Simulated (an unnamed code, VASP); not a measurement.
**One calculation of CsHF2, two programs**

Contents of INCAR:

```
  PREC = Accurate
  ENCUT = 520
  EDIFF = 1E-6
  ISMEAR = 0
  SIGMA = 0.1
  LREAL = F
  LASPH = T
  NELM = 80
  ALGO = Fast
  ISIF = 2
  LWAVE = F
  LCHARG = F
  GGA = PE
  NBANDS = 34
```

The input KPOINTS:

```
Automatic mesh
0
Gamma
  4 4 4
```

POSCAR

```
CsHF2
1.0
   -3.0562978523      3.0562978523      3.8888250456
    3.0562978523     -3.0562978523      3.8888250456
    3.0562978523      3.0562978523     -3.8888250456
Cs H F
2 2 4
Direct
    0.7500000000      0.7500000000      0.0000000000
    0.2500000000      0.2500000000      0.0000000000
    0.5000000000      0.0000000000      0.5000000000
    0.0000000000      0.5000000000      0.5000000000
    0.3680136900      0.8680136900      0.2360273900
    0.8680136900      0.6319863100      0.5000000000
    0.6319863100      0.1319863100      0.7639726100
    0.1319863100      0.3680136900      0.5000000000
```

Input for the unnamed code:

```yaml
crystal:
  lattice:
    - [-3.0562978523, 3.0562978523, 3.8888250456]
    - [3.0562978523, -3.0562978523, 3.8888250456]
    - [3.0562978523, 3.0562978523, -3.8888250456]
  atoms:
    - { symbol: Cs, position: [0.75, 0.75, 0.0] }
    - { symbol: Cs, position: [0.25, 0.25, 0.0] }
    - { symbol: H, position: [0.5, 0.0, 0.5] }
    - { symbol: H, position: [0.0, 0.5, 0.5] }
    - { symbol: F, position: [0.36801369, 0.86801369, 0.23602739] }
    - { symbol: F, position: [0.86801369, 0.63198631, 0.5] }
    - { symbol: F, position: [0.63198631, 0.13198631, 0.76397261] }
    - { symbol: F, position: [0.13198631, 0.36801369, 0.5] }
basis:
  ecutwfc: 420
kpoints:
  mp_grid: { grid: [4, 4, 4] }
hamiltonian:
  xc: pbe
scf:
  occupations: { method: gaussian, width: 0.1 }
output:
  forces: true
  stress: true
  eigenvalues: true
```

The cell comes from a database or a generator and needn't be the stable form of this composition.

Alike in both runs: task single point; functional PBE; k mesh 4 × 4 × 4; occupations gaussian, width 0.1 eV; no spin polarisation.

|  | VASP | unnamed code |
| --- | --- | --- |
| version | VASP 6.6.1 | unnamed code |
| potentials or method | VASP PAW PBE potentials, release 64 (Cs_sv, H, F) | scalar-relativistic, plane waves, PAW |
| plane-wave cutoff (eV) | 520 | 420 |
| valence electrons in the cell | 48 | 48 |

VASP gave:

```
gap on the k mesh at the Fermi level (eV)       : 6.66
least direct gap on the mesh (eV)               : 6.66
pressure (GPa)                                  : 1.8
largest component of the traceless stress (GPa) : 0.47
rms of the force components (eV/Å)              : 0.101
```

Question: Estimate the unnamed code's values.

Answer: gap on the k mesh at the Fermi level (eV): 6.68; least direct gap on the mesh (eV): 6.68; pressure (GPa): 1.8; largest component of the traceless stress (GPa): 0.34; rms of the force components (eV/Å): 0.070.

Atom by atom the forces differ by 0.031 eV/Å (rms over components).

Caveats: spin-orbit coupling is left out, which moves the levels of the heavy elements. Expect the measured gap to be larger: semilocal functionals such as PBE lack the derivative discontinuity.

Time and hardware:

- unnamed code: 0.94 s of wall time on 4 threads of an Arm Neoverse V2, started by `dft run input.yaml --threads 4 --pin off --max-ram 9216MiB --backend cpu --events-out ev --progress --plain --runs-dir out`.

Each time is that of a single run on a shared host, so it is rough. A run may also have computed things that aren't shown. The unnamed code was a development build. These times show the scale of the cost.
